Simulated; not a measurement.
# WO₂: a faulty run and its cure

Someone meant to compute WO₂ with PBE, plane waves and PAW and wrote this input.

```yaml
crystal:
  lattice:
    - [4.86, 0.0, 0.0]
    - [0.0, 4.86, 0.0]
    - [0.0, 0.0, 2.77]
  atoms:
    - { symbol: W, position: [0.0, 0.0, 0.0] }
    - { symbol: W, position: [0.5, 0.5, 0.5] }
    - { symbol: O, position: [0.3, 0.3, 0.0] }
    - { symbol: O, position: [0.2, 0.8, 0.5] }
    - { symbol: O, position: [0.7, 0.7, 0.0] }
    - { symbol: O, position: [0.8, 0.2, 0.5] }
basis:
  ecutwfc: 420
kpoints:
  mp_grid: { grid: [8, 8, 12] }
hamiltonian:
  xc: pbe
scf:
  occupations: { method: gaussian, width: 0.1 }
  max_iter: 2
  convergence: { accept_max_iter: true }
  initial_density: { chi_scale: 0, normalization: atom }
output:
  forces: true
  stress: true
  eigenvalues: true
```

Command:

```bash
dft run input.yaml --threads 1 --pin off --max-ram 2560MiB --backend cpu --events-out ev --progress --plain --runs-dir out
```

Output, shortened (HF is the Harris–Foulkes energy, dr2 the density residual in eV):

```text
Warning: output.stress: scf.convergence.accept_max_iter lets an SCF close with its threshold on dr2 unmet. What such a close leaves in the stress no threshold then bounds, and a free energy that looks settled does not show it. To mend it, remove scf.convergence.accept_max_iter
Pseudopotential: W, paw, valence charge 14, recommended cutoff 420 eV (normal)
Pseudopotential: O, paw, valence charge 6, recommended cutoff 420 eV (normal)
Crystal: 6 atoms, lattice volume = 65.426 Å³
Basis set: ecut = 420 eV, 1293 PW (Γ), exchange–correlation on 72×72×40 points (8 copies of the dense FFT grid, shifted against one another)
Bands: 32, of which v1, the nominal top of the filled ones, is band 26 counted from 1 (25 counted from 0)
Symmetry: 16 space group operations
Space group: P42/mnm (ITA 136), of the structure as read, at distance tolerance 4.0e-5 Å
k-points: 105 of 768
Initial density: superposition of atomic densities
SCF iter   1: HF=-23044.993444 eV  Δρ=1.82e-1  dr2=2.09e1
SCF iter   2: F=-23038.132640 eV  HF=-23040.131862 eV  Δρ=6.41e-2  dr2=2.79e0
stopped at the declared iteration budget: scf.max_iter = 2 spent with dr2 = 2.8e0 eV against the standard gate 1.0e-7 eV (scf.convergence.accept_max_iter; the run is reported unconverged — every observable carries the unconverged density's error)
SCF 1 stopped at its iteration budget after 2 iterations (unconverged): F = -23038.132640 eV  dr2 = 2.79e0
SCF stopped at the declared iteration budget after 2 iterations (unconverged)
Free energy (F): -23038.132640 eV
E sigma→0 (E₀):  -23038.125503 eV
Entropy (-TS):   -0.014274 eV (-2.379 meV/atom)
Fermi energy:    15.350831 eV
--- Forces (eV/Å), atoms counted from 1 ---
  atom   1  W      0.00000000    -0.00000000     0.00000000
  atom   2  W      0.00000000     0.00000000     0.00000000
  atom   3  O     -2.49197442    -2.49197442     0.00000000
  atom   4  O      2.49197442    -2.49197442     0.00000000
  atom   5  O      2.49197442     2.49197442     0.00000000
  atom   6  O     -2.49197442     2.49197442     0.00000000
--- Stress (GPa, compression-positive) ---
       22.706401       0.000000       0.000000
        0.000000      22.706401       0.000000
        0.000000       0.000000      28.330500
  P = ⅓ Tr σ = 24.5811 GPa (245.811 kbar)
```

Question: Which fault does the input hold?
A. Lattice vectors in bohr read as angstrom
B. A smearing wider than the gap allows
C. Two atoms' positions swapped
D. Lattice vectors converted from bohr twice
E. An unconverged density accepted at the iteration limit

Answer: E. The numbers come from a density that isn't self-consistent. The cure is a higher limit and no acceptance.

Mended input, as a difference (which also takes the starting density of the reference run):

```diff
 scf:
-  max_iter: 2
-  convergence: { accept_max_iter: true }
-  initial_density: { chi_scale: 0, normalization: atom }
```

The mended run converges, with a largest force of 3.620 eV/Å, a pressure of 20.66 GPa.

Time of the mended run: 15 s on 1 thread of Intel(R) Xeon(R) Platinum 8259CL CPU @ 2.50GHz (Skylake/Cascade Lake), with other jobs on the host, peak memory 0.65 GiB.